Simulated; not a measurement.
# CaMg: strain energy, fitted

CaMg, Pm-3m, a = 3.966 Å. The structure is a Materials Project entry; whether it is the stable form wasn't checked. The program: PBE, PAW, 420 eV, Γ-centred 10×10×10 mesh on 2 atoms, Gaussian smearing 0.10 eV; no spin polarisation. Series: biaxial strain in the a-b plane, c and atoms relaxed; x is the strain in per cent. y is the free energy over the unstrained cell, V0 = 31.194 Å³/atom.

```tsv
x (%)	y (meV/atom)
-3.0	5.29
-2.0	2.29
-1.0	0.53
0.0	0.00
1.0	0.53
2.0	?
3.0	5.59
```

Problem. Fit y = c2 x² + c3 x³ to the other rows, turn c2 into a modulus, and predict the missing energy.

Solution. Least squares on the rows shown. y = 0.6018 x² + 0.005931 x³. In eV per unit strain² c2 is 6.018; M is the biaxial modulus (E = M V0 ε²): 6.018 × 160.2 / (31.194) = 31 GPa. With a term in x⁴ added, the coefficient of x² becomes 0.5552, 8 % less, which shows how far this figure hangs on the form. At x = 2.0 the fit asked for gives 2.45 meV/atom. The run gave 2.32 meV/atom, so the fit is 0.13 meV/atom too high, a small miss on the scale of the series.

Wall time of the runs with 2 atoms in the input, where recorded: PBE single point, 2.2 s; PBE cell relaxation (6 runs), 41 to 50 s each. They ran on one thread (processor not recorded). The times give a sense of scale, and aren't a controlled comparison. The program was a development build.
